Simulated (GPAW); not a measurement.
# HfPbO3: relaxation of cell and atoms with PBEsol+D3(BJ)

The system is HfPbO3.

```
Pb Hf O
1.0
     4.15548    0.00000    0.00000
     0.00000    4.15548    0.00000
     0.00000    0.00000    4.15548
Pb Hf O
1 1 3
Direct
  0.00000 0.00000 0.00000
  0.50000 0.50000 0.50000
  0.50000 0.50000 0.00000
  0.50000 0.00000 0.50000
  0.00000 0.50000 0.50000
```

The cell comes from a database or a generator and needn't be the stable form of this composition.

```
Program             : GPAW 26.7.0
Task                : relaxation of cell and atoms
Functional          : PBEsol
Dispersion          : D3(BJ)
Potentials or basis : PAW data sets generated in the run's folder for this functional
Cutoff              : 800 eV
Basis               : pw
k mesh              : 6 × 6 × 6
Occupations         : fermi-dirac, width 0.05 eV
Spin                : no spin polarisation
Maxiter             : 150
Optimizer           : BFGS
Fmax                : 0.02 eV/Å
Max steps           : 60
Convergence         : density=1e-05 forces=0.0001
```

| Quantity | Value |
| --- | --- |
| Relaxed volume | 13.80 Å³/atom |
| Relaxed cell | a = 4.102 Å, b = 4.102 Å, c = 4.102 Å, α = 90.00°, β = 90.00°, γ = 90.00° |
| Space group after relaxing (to 0.05 Å) | Pm-3m (No. 221) |
| Energy gained by relaxing | 11.5 meV/atom |
| Ionic steps | 4 |
| Pressure after relaxing | 0.0 GPa |
| Band gap on the k mesh | 2.35 eV, direct |
| Dispersion energy per atom | -0.235 eV |

The path:
```
step  energy change (eV)  largest force (eV/Å)  pressure (GPa)  volume (Å³)
   1              0.0000                0.0000           -6.67        71.76
   2             -0.0140                0.0000           -5.86        71.39
   3             -0.0572                0.0000            0.33        68.89
   4             -0.0575                0.0000           -0.01        69.02
```

Final structure:
```xyz
5
Lattice="4.1019 0.0000 0.0000 0.0000 4.1019 0.0000 0.0000 0.0000 4.1019" Properties=species:S:1:pos:R:3 pbc="T T T"
Pb    0.0000    0.0000    0.0000
Hf    2.0510    2.0510    2.0510
O     2.0510    2.0510    0.0000
O     2.0510    0.0000    2.0510
O     0.0000    2.0510    2.0510
```

Levels at points of the mesh, in eV from the valence-band top:
```tsv
k point	band 19	band 20	band 21	band 22	band 23	band 24	band 25	band 26
(0.00, 0.00, 0.00)	-1.12	-0.48	-0.48	-0.48	4.14	4.14	4.14	6.62
(0.50, 0.00, 0.00)	-1.37	-0.52	-0.52	0.00	2.35	4.19	5.27	5.27
(0.50, 0.50, 0.00)	-2.22	-1.54	-1.02	-0.07	4.36	4.52	4.52	6.59
(0.50, 0.50, 0.50)	-4.03	-0.10	-0.10	-0.10	5.84	5.84	5.84	8.15
```

Wall time 5.7 min on 1 thread of Intel(R) Xeon(R) Processor @ 2.50GHz (Skylake/Cascade Lake) (shared host), peak memory 0.31 GiB.

Caveat: the real-space grid changes only in steps as the cell moves; spin-orbit coupling is left out, which as a rule narrows the gap of such compounds by several tenths of an eV. A k mesh can miss the band edges.
